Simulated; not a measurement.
**ZnAg: band structure with PBEsol**

Crystal: ZnAg.

```
Ag Zn
1.0
     3.15600    0.00000    0.00000
     0.00000    3.15600    0.00000
     0.00000    0.00000    3.15600
Ag Zn
1 1
Direct
  0.00000 0.00000 0.00000
  0.50000 0.50000 0.50000
```

```json
{"Program": "unnamed code", "Task": "band structure", "Functional": "PBEsol", "Potentials or basis": "built-in PAW", "Cutoff": "420 eV (not typed: the program's choice for these potentials)", "k mesh": "8 × 8 × 8", "Occupations": "fermi-dirac, width 0.05 eV", "Spin": "no spin polarisation", "Path": "[[\"G\", \"X\", \"M\", \"G\", \"R\", \"X\"], [\"M\", \"R\"]]", "Points for each segment of the path": "14"}
```

| Item | Value |
| --- | --- |
| Pressure | -3.6 GPa |
| Band gap on the k mesh | none (metal or under the smearing width) |

Levels at the corners of the path, in eV from the Fermi level:
```csv
point,band 11,band 12,band 13,band 14,band 15,band 16,band 17,band 18,band 19,band 20
Γ,-5.21,-5.21,-4.06,-4.06,-4.06,5.50,5.50,5.50,10.48,11.25
X,-5.49,-4.98,-4.88,-4.88,-4.20,-2.39,10.67,10.67,11.07,11.58
M,-4.88,-4.26,-4.26,-3.70,-1.43,-1.43,1.63,2.41,10.95,13.33
Γ,-5.21,-5.21,-4.06,-4.06,-4.06,5.50,5.50,5.50,10.48,11.25
R,-5.97,-5.97,-3.67,-3.67,1.86,4.28,4.28,4.28,4.93,4.93
X,-5.49,-4.98,-4.88,-4.88,-4.20,-2.39,10.67,10.67,11.07,11.58
M,-4.88,-4.26,-4.26,-3.70,-1.43,-1.43,1.63,2.41,10.95,13.33
R,-5.97,-5.97,-3.67,-3.67,1.86,4.28,4.28,4.28,4.93,4.93
```

Run time: 1.8 s on 2 threads of Arm Neoverse V2, on a shared host, peak memory 0.3 GiB.

Caveat: the PAW data sets come from PBE, with cores solved anew for the run's functional, which leaves a small shift of forces and pressure.
